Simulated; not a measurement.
# ZrCl2: tests of the settings

The task here is to estimate one member of a computed series from the others.

Method: DFT PBE, scalar-relativistic, plane waves, PAW.

## The starting structure

Symmetry: R3m, No. 160, trigonal system. Conventional cell: a = 3.382 Å, b = 3.382 Å, c = 19.380 Å, α = 90.00°, β = 90.00°, γ = 120.00°. Zr (site symmetry 3m) is surrounded by 6 Cl at 2.58 to 2.59 Å. Cl (site symmetry 3m) is surrounded by 3 Zr at 2.59 Å. Around Cl (site symmetry 3m) lie 3 Zr at 2.58 Å.

As a file:

```cif
data_structure
_symmetry_space_group_name_H-M 'R3m:H'
_symmetry_Int_Tables_number 160
_cell_length_a 3.3820
_cell_length_b 3.3820
_cell_length_c 19.3800
_cell_angle_alpha 90.000
_cell_angle_beta 90.000
_cell_angle_gamma 120.000
_cell_volume 191.97
loop_
_atom_site_label
_atom_site_type_symbol
_atom_site_symmetry_multiplicity
_atom_site_Wyckoff_symbol
_atom_site_fract_x
_atom_site_fract_y
_atom_site_fract_z
_atom_site_occupancy
Zr1 Zr 3 a 0.00000 0.00000 0.00000 1
Cl1 Cl 3 a 0.33333 0.66667 0.24567 1
Cl2 Cl 3 a 0.66667 0.33333 0.08733 1
```

The structure comes from the Crystallography Open Database; it is used as listed.

## The base input

input.yaml

```yaml
crystal:
  lattice:
    - [1.6910004513, 0.9762995657, 6.46]
    - [-1.6910004513, 0.9762995657, 6.46]
    - [0.0, -1.9525991315, 6.46]
  atoms:
    - { symbol: Zr, position: [0.0, 0.0, 0.0] }
    - { symbol: Cl, position: [0.579, 0.579, 0.579] }
    - { symbol: Cl, position: [0.754, 0.754, 0.754] }
basis:
  ecutwfc: 420
kpoints:
  mp_grid: { grid: [9, 9, 9] }
hamiltonian:
  xc: pbe
scf:
  occupations: { method: gaussian, width: 0.02 }
output:
  forces: true
  stress: true
  eigenvalues: true
  populations: true
```

Its results, from an earlier run: -2115.9408 eV/atom at zero smearing, pressure 2.82 GPa, largest force 0.160 eV/Å, gap on the mesh 0.88 eV, in 7 SCF cycles and 9.8 s.

The first run:

input.yaml

```yaml
crystal:
  lattice:
    - [1.6910004513, 0.9762995657, 6.46]
    - [-1.6910004513, 0.9762995657, 6.46]
    - [0.0, -1.9525991315, 6.46]
  atoms:
    - { symbol: Zr, position: [0.0, 0.0, 0.0] }
    - { symbol: Cl, position: [0.579, 0.579, 0.579] }
    - { symbol: Cl, position: [0.754, 0.754, 0.754] }
basis:
  ecutwfc: 200
kpoints:
  mp_grid: { grid: [9, 9, 9] }
hamiltonian:
  xc: pbe
scf:
  occupations: { method: gaussian, width: 0.02 }
output:
  forces: true
  stress: true
  eigenvalues: true
```

Among the steps run: Plane-wave cutoff set to 200 eV; Plane-wave cutoff: 250 eV; Plane-wave cutoff set to 300 eV; Plane-wave cutoff: 350 eV; Plane-wave cutoff: 500 eV; Plane-wave cutoff set to 600 eV.

One table of the session follows, with a row left open; its other results are not shown here.

It belongs to the step «The sweep of the plane-wave cutoff side by side». 

| cutoff (eV) | ΔE (meV/atom) | pressure (GPa) | largest change of a force component (eV/Å) | gap on the mesh (eV) |
| --- | --- | --- | --- | --- |
| 200 | 699 | 3.67 | 0.203 | 0.901 |
| 250 | 102 | 3.54 | 0.100 | 0.866 |
| 300 | 13.1 | 2.84 | 0.004 | 0.876 |
| 350 | 2.21 | 2.83 | 0.003 | 0.876 |
| 420 | 0.26 | 2.82 | 0.001 | 0.876 |
| 500 | ? | ? | ? | ? |
| 600 | 0.00 | 2.81 | 0.000 | 0.876 |

Q: Estimate the row for cutoff (eV) = 500 from the others.

Worked estimate for «ΔE (meV/atom)». A straight line through the neighbours (420, 0.26) and (600, 0.00) gives 0.26 + (0.00 − 0.26) × (500 − 420) / (600 − 420) = 0.14; a parabola fitted to 3 rows on both sides gives -0.70.

The run gave: ΔE (meV/atom): 0.06; pressure (GPa): 2.81; largest change of a force component (eV/Å): 0.000; gap on the mesh (eV): 0.876. In «ΔE (meV/atom)» the line misses by +0.08 and the parabola by -0.76. Between these rows the values bend or scatter more than so simple an estimate can follow.

To keep in mind: The settings are coarse, so take the values as rough. Warnings in the runs' records: cutoff below recommended.

Time and hardware: 7 of the runs behind this (PBE single point; inputs of 3 atoms) needed 3.3 to 13 s of wall time each (median 6.1 s), on 2 threads (processor not recorded). The program was a development build.
